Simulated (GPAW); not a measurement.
# ScAg (Pm-3m) in GPAW: convergence with convergence criteria

Aim: find how far convergence criteria must go before the results for ScAg settle, at PBE. This setting moves, with any that are tied to it; all else stays.

All numbers are computed with GPAW 26.7.0; they aren't measurements. Logs are shortened: lines on timing, memory, paths and dates and some standing lists are left out, and cuts for length are marked. The log counts tension as positive stress, the text compression.

### 1 The crystal as given

Symmetry: Pm-3m, No. 221, cubic system. Conventional cell: a = 3.412 Å, b = 3.412 Å, c = 3.412 Å, α = 90.00°, β = 90.00°, γ = 90.00°. Ag (site symmetry m-3m) is surrounded by 8 Sc at 2.95 Å. Sc (site symmetry m-3m) has 8 Ag at 2.95 Å as nearest neighbours.

### 2 With convergence criteria density=0.001 energy=0.01 eigenstates=0.0001

run.py

```python
from ase import Atoms
from ase.dft.bandgap import bandgap
from ase.io import write
from ase.units import GPa
from gpaw import GPAW, PW

atoms = Atoms(['Ag', 'Sc'],
              cell=[[3.412, 0.0, 0.0],
                    [0.0, 3.412, 0.0],
                    [0.0, 0.0, 3.412]],
              scaled_positions=[[0.0, 0.0, 0.0],
                                [0.5, 0.5, 0.5]],
              pbc=True)

calc = GPAW(mode=PW(600),
            xc='PBE',
            kpts={'size': (8, 8, 8), 'gamma': True},
            occupations={'name': 'fermi-dirac', 'width': 0.05},
            nbands=27,
            convergence={'density': 0.001, 'energy': 0.01, 'eigenstates': 0.0001},
            maxiter=100,
            txt='gpaw.txt')
atoms.calc = calc
energy = atoms.get_potential_energy()
forces = atoms.get_forces()
stress = atoms.get_stress()
calc.write('gs.gpw')
write('result.traj', atoms)
print(f'Energy: {energy:.6f} eV')
print('Forces (eV/A):')
print(forces.round(4))
print('Stress (GPa):', (stress / GPa).round(3))
print('Fermi level:', round(calc.get_fermi_level(), 4), 'eV')
print(f'Gap: {bandgap(calc)[0]:.4f} eV, direct: {bandgap(calc, direct=True)[0]:.4f} eV')
```

Potentials or basis: GPAW PAW data sets (gpaw-data 1.2.1), pw.

The run is started by

```bash
OMP_NUM_THREADS=1 python run.py
```

gpaw.txt:

```text
__  _  _
 | _ |_)|_||  |
 |__||  | ||/\| - 26.7.0

Input parameters:
  mode=PW(ecut=600.0),
  convergence={'density': 0.001, 'energy': 0.01, 'eigenstates': 0.0001},
  kpts=MonkhorstPack(size=(8, 8, 8), gamma=True),
  maxiter=100,
  nbands=27,
  occupations=Occupations(name='fermi-dirac', width=0.05),
  xc=XC(name='PBE')

Diagonalizing LCAO Hamiltonian
Converting LCAO to pw mode
   .-------.
  /|       |
 * |       |
 | |  Sc   |
 | .-------.
 |/       /
 Ag------*

Atoms  # Å, Bohr magnetons
|   | symbol |        x |        y |        z |    initial magnetic moments |
|---|--------|----------|----------|----------|-----------------------------|
| 0 |     Ag | 0.000000 | 0.000000 | 0.000000 | ( 0.0000,  0.0000,  0.0000) |
| 1 |     Sc | 1.706000 | 1.706000 | 1.706000 | ( 0.0000,  0.0000,  0.0000) |

Unit cell  # Å
| periodic |        x |        y |        z |  lengths |    angles |
|----------|----------|----------|----------|----------|-----------|
|      yes | 3.412000 | 0.000000 | 0.000000 | 3.412000 | 90.000000 |
|      yes | 0.000000 | 3.412000 | 0.000000 | 3.412000 | 90.000000 |
|      yes | 0.000000 | 0.000000 | 3.412000 | 3.412000 | 90.000000 |

Number of symmetries: 48
Symmetry operations  # r_c * U_cc + t_c -> r_c
|    | kind |            matrix            |
|----|------|------------------------------|
|  0 |  E   |  1, 0, 0,  0, 1, 0,  0, 0, 1 |
|  1 |  σ   |  1, 0, 0,  0, 1, 0,  0, 0,-1 |
|  2 |  σ   |  1, 0, 0,  0, 0, 1,  0, 1, 0 |
|  3 |  C4  |  1, 0, 0,  0, 0, 1,  0,-1, 0 |
|  4 |  C4  |  1, 0, 0,  0, 0,-1,  0, 1, 0 |
|  5 |  σ   |  1, 0, 0,  0, 0,-1,  0,-1, 0 |
|  6 |  σ   |  1, 0, 0,  0,-1, 0,  0, 0, 1 |
|  7 |  C2  |  1, 0, 0,  0,-1, 0,  0, 0,-1 |
|  8 |  σ   |  0, 1, 0,  1, 0, 0,  0, 0, 1 |
|  9 |  C2  |  0, 1, 0,  1, 0, 0,  0, 0,-1 |
| 10 |  C3  |  0, 1, 0,  0, 0, 1,  1, 0, 0 |
| 11 |  S6  |  0, 1, 0,  0, 0, 1, -1, 0, 0 |
| 12 |  S6  |  0, 1, 0,  0, 0,-1,  1, 0, 0 |
| 13 |  C3  |  0, 1, 0,  0, 0,-1, -1, 0, 0 |
| 14 |  C4  |  0, 1, 0, -1, 0, 0,  0, 0, 1 |
| 15 |  S4  |  0, 1, 0, -1, 0, 0,  0, 0,-1 |
| 16 |  C3  |  0, 0, 1,  1, 0, 0,  0, 1, 0 |
| 17 |  S6  |  0, 0, 1,  1, 0, 0,  0,-1, 0 |
| 18 |  σ   |  0, 0, 1,  0, 1, 0,  1, 0, 0 |
| 19 |  C4  |  0, 0, 1,  0, 1, 0, -1, 0, 0 |
| 20 |  C2  |  0, 0, 1,  0,-1, 0,  1, 0, 0 |
| 21 |  S4  |  0, 0, 1,  0,-1, 0, -1, 0, 0 |
| 22 |  S6  |  0, 0, 1, -1, 0, 0,  0, 1, 0 |
| 23 |  C3  |  0, 0, 1, -1, 0, 0,  0,-1, 0 |
| 24 |  S6  |  0, 0,-1,  1, 0, 0,  0, 1, 0 |
| 25 |  C3  |  0, 0,-1,  1, 0, 0,  0,-1, 0 |
| 26 |  C4  |  0, 0,-1,  0, 1, 0,  1, 0, 0 |
| 27 |  σ   |  0, 0,-1,  0, 1, 0, -1, 0, 0 |
| 28 |  S4  |  0, 0,-1,  0,-1, 0,  1, 0, 0 |
| 29 |  C2  |  0, 0,-1,  0,-1, 0, -1, 0, 0 |
| 30 |  C3  |  0, 0,-1, -1, 0, 0,  0, 1, 0 |
| 31 |  S6  |  0, 0,-1, -1, 0, 0,  0,-1, 0 |
| 32 |  C4  |  0,-1, 0,  1, 0, 0,  0, 0, 1 |
| 33 |  S4  |  0,-1, 0,  1, 0, 0,  0, 0,-1 |
| 34 |  S6  |  0,-1, 0,  0, 0, 1,  1, 0, 0 |
| 35 |  C3  |  0,-1, 0,  0, 0, 1, -1, 0, 0 |
| 36 |  C3  |  0,-1, 0,  0, 0,-1,  1, 0, 0 |
| 37 |  S6  |  0,-1, 0,  0, 0,-1, -1, 0, 0 |
| 38 |  σ   |  0,-1, 0, -1, 0, 0,  0, 0, 1 |
| 39 |  C2  |  0,-1, 0, -1, 0, 0,  0, 0,-1 |
| 40 |  σ   | -1, 0, 0,  0, 1, 0,  0, 0, 1 |
| 41 |  C2  | -1, 0, 0,  0, 1, 0,  0, 0,-1 |
| 42 |  C2  | -1, 0, 0,  0, 0, 1,  0, 1, 0 |
| 43 |  S4  | -1, 0, 0,  0, 0, 1,  0,-1, 0 |
| 44 |  S4  | -1, 0, 0,  0, 0,-1,  0, 1, 0 |
| 45 |  C2  | -1, 0, 0,  0, 0,-1,  0,-1, 0 |
| 46 |  C2  | -1, 0, 0,  0,-1, 0,  0, 0, 1 |
| 47 |  i   | -1, 0, 0,  0,-1, 0,  0, 0,-1 |

BZ-sampling:
  Number of BZ points: 512
  Number of IBZ points: 35

  Monkhorst-Pack size: [8, 8, 8]
  Monkhorst-Pack shift: [0.0625, 0.0625, 0.0625]

K-points  # in reciprocal-cell coordinates
|     |                                coordinates |     weight |
|-----|--------------------------------------------|------------|
|   0 | (  0.00000000,   0.00000000,   0.00000000) | 0.00195312 |
|   1 | (  0.12500000,   0.00000000,   0.00000000) | 0.01171875 |
|   2 | (  0.12500000,   0.12500000,   0.00000000) | 0.02343750 |
|   3 | (  0.12500000,   0.12500000,   0.12500000) | 0.01562500 |
|   4 | (  0.25000000,   0.00000000,   0.00000000) | 0.01171875 |
|   5 | (  0.25000000,   0.12500000,   0.00000000) | 0.04687500 |
|   6 | (  0.25000000,   0.12500000,   0.12500000) | 0.04687500 |
|   7 | (  0.25000000,   0.25000000,   0.00000000) | 0.02343750 |
|   8 | (  0.25000000,   0.25000000,   0.12500000) | 0.04687500 |
|   9 | (  0.25000000,   0.25000000,   0.25000000) | 0.01562500 |
| ... |                                            |            |
|  34 | (  0.50000000,   0.50000000,   0.50000000) | 0.00195312 |

Plane wave coefficients: 1357
Cutoff: 600.0 eV

Spin-components: 1 (collinear spins)
Bands:           27
Projectors:      12
Spin-degeneracy: 2
Datatype:        complex128

Parallelization:
  kpt:    1
  domain: 1
  band:   1

Density:
  Valence electrons: 28.0
  Components: 1
  Grid points: [20 20 20]
  Charge: 0.0  # |e|

Potential:
  Grid points: [20 20 20]

species:
  Ag:
    name:    Silver
    Z:       47.0
    valence: 17
    core:    30
    charge:  0.0  # [|e|]
    compensation charges:
      type: gauss
      rc: 0.40  # [Å]
      lmax: 2
    cutoffs:
      filter: 2.35  # [Å]
      core: 2.19  # [Å]
    projectors
    | kind |    occ | energy [eV] | rcut [Å] |
    |------|--------|-------------|----------|
    |   5s |  1.000 |      -4.401 |    1.286 |
    |   4p |  6.000 |     -58.577 |    1.328 |
    |   5p |  0.000 |      -0.738 |    1.328 |
    |   4d | 10.000 |      -7.446 |    1.180 |
    |    s |        |      22.811 |    1.286 |
    |    d |        |      19.766 |    1.180 |

    Using partial waves for Ag as LCAO basis

  Sc:
    name:    Scandium
    Z:       21.0
    valence: 11
    core:    10
    charge:  0.0  # [|e|]
    compensation charges:
      type: gauss
      rc: 0.39  # [Å]
      lmax: 2
    cutoffs:
      filter: 2.14  # [Å]
      core: 1.08  # [Å]
    projectors
    | kind |    occ | energy [eV] | rcut [Å] |
    |------|--------|-------------|----------|
    |   3s |  2.000 |     -55.031 |    1.228 |
    |   4s |  2.000 |      -4.183 |    1.228 |
    |   3p |  6.000 |     -33.625 |    1.281 |
    |   4p |  0.000 |      -1.467 |    1.281 |
    |   3d |  1.000 |      -3.233 |    1.196 |
    |    d |        |      23.979 |    1.196 |

    Using partial waves for Sc as LCAO basis

Reference energy: -165386.709474  # eV

eigensolver:
  PPCG
  Converge bands: occupied
  niter=2

density mixing:
  MSR1-Mixer
  Pratt-step length: 0.05
  Maximum mixing coefficient: 0.75
  Old densities: 10
  SVD Regularization: 0.005
  Good broyden scale: 1.0
  Trust region scale: 1.0
  Backstep threshold: 4.0
  History deletion threshold: 6.0
  Fourier metric: weight=20.0, sigma=0.015

occupation numbers:
  Fermi-Dirac:
    width: 0.0500  # eV

poisson solver:
  ecut: 4800.0  # eV

xc functional:
  name: PBE with 2 nearest neighbor stencil

convergence criteria:
- Maximum integral of absolute [dens]ity change: 0.001 electrons / valence electron
- Maximum [total energy] change in last 3 cyles: 0.01 eV / valence electron
- Maximum integral of absolute [eigenst]ate change: 0.0001 eV^2 / valence electron
maximum number of iterations: 100

SCF iterations
|iter     | |      energy | eigst |  dens |
|---------|-|-------------|-------|-------|
|iter:   1| |   -9.208039 | +0.05 |       |
|iter:   2| |   -8.838494 | -1.88 | -1.15 |
|iter:   3| |   -8.180071 | -1.94 | -1.22 |
|iter:   4| |   -8.139267 | -2.69 | -1.68 |
|iter:   5| |   -8.135992c| -3.85 | -2.06 |
|iter:   6| |   -8.135845c| -3.97 | -2.43 |
|iter:   7| |   -8.135746c| -4.50c| -3.27c|

Converged in 7 steps
Energy contributions relative to reference atoms: (reference = -165386.709474)

Energy contributions:
  Kinetic:          -6.314343
  Coulomb:           3.867407
  Zero:              0.429475
  External:          0.000000
  Xc:               -6.111419
  Entropy:          -0.013735
  Spinorbit:         0.000000
  ----------------------------
  Free energy:      -8.142614
  Extrapolated:     -8.135746

dipole moment: (-10.827349, -10.827349, -10.827349)  # |e|*Ang

Fermi level: 7.627
Eigenvalues  # (at kpt = [0.000, 0.000, 0.000])
| band index |      eig [eV] | occ [0-2] |
|------------|---------------|-----------|
|          0 |       -48.550 |     2.000 |
|        ... |               |           |
|          5 |       -21.110 |     2.000 |
|          6 |       -21.110 |     2.000 |
|          7 |         0.717 |     2.000 |
|          8 |         1.843 |     2.000 |
|          9 |         1.843 |     2.000 |
|         10 |         2.864 |     2.000 |
[... 8 lines left out ...]
|         19 |        13.898 |     0.000 |
|         20 |        13.898 |     0.000 |
|        ... |               |           |
|         26 |        23.502 |     0.000 |

No gap
No difference between direct/indirect transitions

Forces  # eV/Ang
|       x |       y |       z |
|---------|---------|---------|
| 0.00000 | 0.00000 | 0.00000 |  # Ag   0
| 0.00000 | 0.00000 | 0.00000 |  # Sc   1

Stress tensor  # eV/Ang^3
|         x |         y |         z |
|-----------|-----------|-----------|
| -0.009633 |  0.000000 |  0.000000 |
|  0.000000 | -0.009633 |  0.000000 |
|  0.000000 |  0.000000 | -0.009633 |

# Writing to gs.gpw (mode='')
```

It took 15 s on 1 thread of Arm Neoverse V1, shared host; peak memory 0.16 GiB.

What came out:

| Item | Value |
| --- | --- |
| Free energy | -8.1426 eV |
| Pressure | 1.5 GPa |
| Band gap on the k mesh | none (metal or under the smearing width) |

### 3 With convergence criteria default

run.py, as its differences from that of step 2:

```diff
@@ -19,3 +19,2 @@
             nbands=27,
-            convergence={'density': 0.001, 'energy': 0.01, 'eigenstates': 0.0001},
             maxiter=100,
```

Potentials or basis: GPAW PAW data sets (gpaw-data 1.2.1), pw.

The run is started by

```bash
OMP_NUM_THREADS=1 python run.py
```

Wall time 19 s (1 thread of Arm Neoverse V1, shared host); peak memory 0.16 GiB.

The run converged. Its results:

```
Free energy            : -8.1426 eV
Pressure               : 1.6 GPa
Band gap on the k mesh : none (metal or under the smearing width)
```

### 4 With convergence criteria density=1e-05 energy=1e-05

run.py, as its differences from that of step 3:

```diff
@@ -19,2 +19,3 @@
             nbands=27,
+            convergence={'density': 1e-05, 'energy': 1e-05},
             maxiter=100,
```

The run is started by

```bash
OMP_NUM_THREADS=1 python run.py
```

Wall time 20 s (1 thread of Arm Neoverse V1, shared host); peak memory 0.16 GiB.

It converged, with:

* Free energy: -8.1426 eV
* Pressure: 1.6 GPa
* Band gap on the k mesh: none (metal or under the smearing width)

### 5 With convergence criteria density=1e-05 forces=0.0001

run.py, as its differences from that of step 4:

```diff
@@ -19,3 +19,3 @@
             nbands=27,
-            convergence={'density': 1e-05, 'energy': 1e-05},
+            convergence={'density': 1e-05, 'forces': 0.0001},
             maxiter=100,
```

The run is started by

```bash
OMP_NUM_THREADS=1 python run.py
```

Run time: 21 s. Hardware: 1 thread of Arm Neoverse V1, shared host; peak memory 0.16 GiB.

The run converged. Its results:

```
Free energy            : -8.1426 eV
Pressure               : 1.6 GPa
Band gap on the k mesh : none (metal or under the smearing width)
```

### 6 With convergence criteria density=1e-06 energy=1e-06 eigenstates=1e-10

run.py, as its differences from that of step 5:

```diff
@@ -19,3 +19,3 @@
             nbands=27,
-            convergence={'density': 1e-05, 'forces': 0.0001},
+            convergence={'density': 1e-06, 'energy': 1e-06, 'eigenstates': 1e-10},
             maxiter=100,
```

Potentials or basis: GPAW PAW data sets (gpaw-data 1.2.1), pw.

The run is started by

```bash
OMP_NUM_THREADS=1 python run.py
```

Wall time 23 s (1 thread of Arm Neoverse V1, shared host); peak memory 0.16 GiB.

The run converged. Its results:

| Quantity | Value |
| --- | --- |
| Free energy | -8.1426 eV |
| Pressure | 1.6 GPa |
| Band gap on the k mesh | none (metal or under the smearing width) |

### 7 The series at a glance

| convergence criteria | energy less the tightest run, at zero smearing (meV/atom) | SCF cycles | CPU time (s) | peak memory (GiB) |
| --- | --- | --- | --- | --- |
| density=0.001 energy=0.01 eigenstates=0.0001 | -0.01 | 7 | 15 | 0.16 |
| default | 0.00 | 9 | 19 | 0.16 |
| density=1e-05 energy=1e-05 | 0.00 | 10 | 20 | 0.16 |
| density=1e-05 forces=0.0001 | 0.00 | 11 | 21 | 0.16 |
| density=1e-06 energy=1e-06 eigenstates=1e-10 | 0.00 | 11 | 23 | 0.16 |

Against the tightest run, the energy stays within 1 meV/atom from density=0.001 energy=0.01 eigenstates=0.0001 on. The tightest run that finished is the yardstick and may itself not be fully converged.
